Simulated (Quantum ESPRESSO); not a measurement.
## HgSe under changes of volume

One of the cells (24.506 Å³/atom); the others are scaled copies at fixed shape and fractional positions:

```
CELL_PARAMETERS angstrom
0.00000 2.90461 2.90461
2.90461 0.00000 2.90461
2.90461 2.90461 0.00000
ATOMIC_POSITIONS crystal
Hg 0.00000 0.00000 0.00000
Se 0.50000 0.50000 0.50000
```

Measurements of this composition are mostly on another form, of space group No. 216.

- Program: Quantum ESPRESSO 7.5
- Functional: PBE
- Potentials or basis: SSSP 1.3 efficiency PBE
- Cutoff: 816 eV
- Density cutoff: 5987 eV
- k mesh: 8 × 8 × 8
- Occupations: fermi-dirac, width 0.05 eV
- Spin: no spin polarisation

| volume (Å³/atom) | energy over the lowest point (meV/atom) | pressure (GPa) |
| --- | --- | --- |
| 23.035 | ? | ? |
| 23.525 | 3.79 | 1.9 |
| 24.015 | 0.00 | 0.5 |
| 24.506 | 0.02 | -0.6 |
| 24.996 | 3.38 | -1.6 |
| 25.486 | 9.69 | -2.6 |
| 25.976 | 18.61 | -3.4 |

What does the run at 23.035 Å³/atom give?

Energy over the lowest point 11.90 meV/atom; pressure 3.4 GPa.

Worked out: A Birch-Murnaghan fit of order 3 (a polynomial in V^(-2/3)) to the other rows has its minimum at 24.26 Å³/atom with B0 = V·E''(V) = 58 GPa and B' = 5.2. It gives 11.87 meV/atom at 23.035 Å³/atom, against the run's 11.90, and -dE/dV = 3.4 GPa, against 3.4.

Energies are extrapolated to zero smearing.

Cost: 7 timed runs behind this (PBE single point; inputs of 2 atoms) took 44 to 55 s of wall time each (median 50 s), on one thread of Intel Xeon Platinum 8259CL (Skylake/Cascade Lake). Launch command: `OMP_NUM_THREADS=1 pw.x -in pw.in > pw.out`. The hosts were shared with other jobs, which can slow a run.
